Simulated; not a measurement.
Space group Pm-3m (No. 221). a = 2.850 Å, b = 2.850 Å, c = 2.850 Å, α = 90.00°, β = 90.00°, γ = 90.00°
```
atom site symmetry x y z
  Zn    1b m-3m  0.5000  0.5000  0.5000
  Ni    1a m-3m  0.0000  0.0000  0.0000
```

Equation of state of this ZnNi structure (not necessarily the ground state), with shape and atoms relaxed at each volume where symmetry leaves them free. It has no gap at any of these volumes. Method: DFT r2SCAN, scalar-relativistic, plane waves, PAW.

Cutoff 500 eV; k points 14×14×14 on the computed 2-atom cell (Γ-centred); Gaussian smearing, width 0.10 eV; collinear spin.

| V (Å³/atom) | E − E(largest V) (meV/atom) | P (GPa) |
| --- | --- | --- |
| 10.184 | 61.58 | 29.15 |
| 10.531 | 8.92 | 19.79 |
| 10.878 | -25.41 | 12.08 |
| 11.225 | -44.41 | 5.54 |
| 11.572 | -50.34 | 0.02 |
| 11.919 | -45.26 | -4.61 |
| 12.267 | -30.94 | -8.51 |
| 12.729 | 0.00 | -12.74 |

Question: Fit a third-order Birch–Murnaghan equation to E(V).

Answer: V0 = 11.58 Å³/atom, B0 = 168 GPa, B0' = 4.6.

The state reached may not be the lowest one.

Wall times with 2 atoms in the input, where recorded: r2SCAN single point (7 runs), 24 s to 1.9 min each on one thread of Arm Neoverse V2; r2SCAN cell relaxation, 76 s on one thread of Arm Neoverse V1. The times give a sense of scale, and aren't a controlled comparison. The hosts were shared, and the program was a development build.
